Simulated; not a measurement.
## MgTe: strain and displacement

```
CELL_PARAMETERS angstrom
4.54000 0.00000 0.00000
-2.27000 3.93176 0.00000
0.00000 0.00000 7.39500
ATOMIC_POSITIONS crystal
Mg 0.33333 0.66667 0.00000
Mg 0.66667 0.33333 0.50000
Te 0.33333 0.66667 0.37000
Te 0.66667 0.33333 0.87000
```

Atom numbers follow the list: Mg1, Mg2, Te3, Te4.

The cell is COD entry 1538744, as deposited and not checked against the literature; nothing was relaxed.

No spin–orbit coupling, which matters for the heavy atoms here.

Method: DFT, PBEsol, all-electron LAPW, scalar-relativistic.

Numerical set-up: a Γ-centred 9×9×5 k mesh, Fermi–Dirac smearing of 0.03 eV, basis error target 0.5 meV/atom, no spin polarisation.

The unchanged cell is at 0.44 GPa.

x, y and z are the Cartesian axes of the cell as listed; fractional coordinates follow a strain, and an engineering shear is twice the off-diagonal strain component.

With this change (equal xy, yz and zx engineering shear strains of -2 %), what becomes of the energy and stress and forces and gap?

Energy change +2 meV/atom; stress change (xx, yy, zz, yz, xz, xy) 0.04, 0.03, 0.01, 0.31, 0.32, 0.49 GPa, compression positive; change of the force on Te4 (-0.175, -0.074, -0.009) eV/Å; gap on the k mesh 2.42 → 2.37 eV.

With this change (equal xy, yz and zx engineering shear strains of +1 %), what becomes of the energy and stress and forces and gap?

Energy change under 1 meV/atom; stress change (xx, yy, zz, yz, xz, xy) 0.01, 0.01, 0.00, -0.15, -0.15, -0.24 GPa, compression positive; change of the force on Te4 (0.080, 0.032, -0.002) eV/Å; gap on the k mesh 2.42 → 2.40 eV.

With this change (equal xy, yz and zx engineering shear strains of +3 %), what becomes of the energy and stress and forces and gap?

Energy change +5 meV/atom; stress change (xx, yy, zz, yz, xz, xy) 0.08, 0.06, 0.02, -0.46, -0.46, -0.72 GPa, compression positive; change of the force on Te4 (0.229, 0.085, -0.019) eV/Å; gap on the k mesh 2.42 → 2.36 eV.

With equal xy, yz and zx engineering shear strains of -3 %: energy change +5 meV/atom; stress change (xx, yy, zz, yz, xz, xy) 0.08, 0.06, 0.02, 0.47, 0.48, 0.74 GPa, compression positive; change of the force on Te4 (-0.271, -0.116, -0.019) eV/Å; gap on the k mesh 2.42 → 2.33 eV.

With this change (equal xy, yz and zx engineering shear strains of -1 %), what becomes of the energy and stress and forces and gap?

Energy change under 1 meV/atom; stress change (xx, yy, zz, yz, xz, xy) 0.01, 0.01, 0.00, 0.16, 0.16, 0.25 GPa, compression positive; change of the force on Te4 (-0.085, -0.035, -0.002) eV/Å; gap on the k mesh 2.42 → 2.40 eV.

With this change (equal xy, yz and zx engineering shear strains of +2 %), what becomes of the energy and stress and forces and gap?

Energy change +2 meV/atom; stress change (xx, yy, zz, yz, xz, xy) 0.03, 0.03, 0.01, -0.31, -0.31, -0.48 GPa, compression positive; change of the force on Te4 (0.157, 0.060, -0.008) eV/Å; gap on the k mesh 2.42 → 2.38 eV.

Run times: 7 timed runs behind this (inputs of 4 atoms) took 2.2 to 6.7 min of wall time each (median 2.7 min), on one thread of various Arm Neoverse and Intel Xeon processors. Launch command: `dft run input.yaml --threads 1 --pin off --max-ram 6144MiB --backend cpu --events-out ev --progress --plain --runs-dir out`. The hosts were shared with other jobs. The program was a development build.
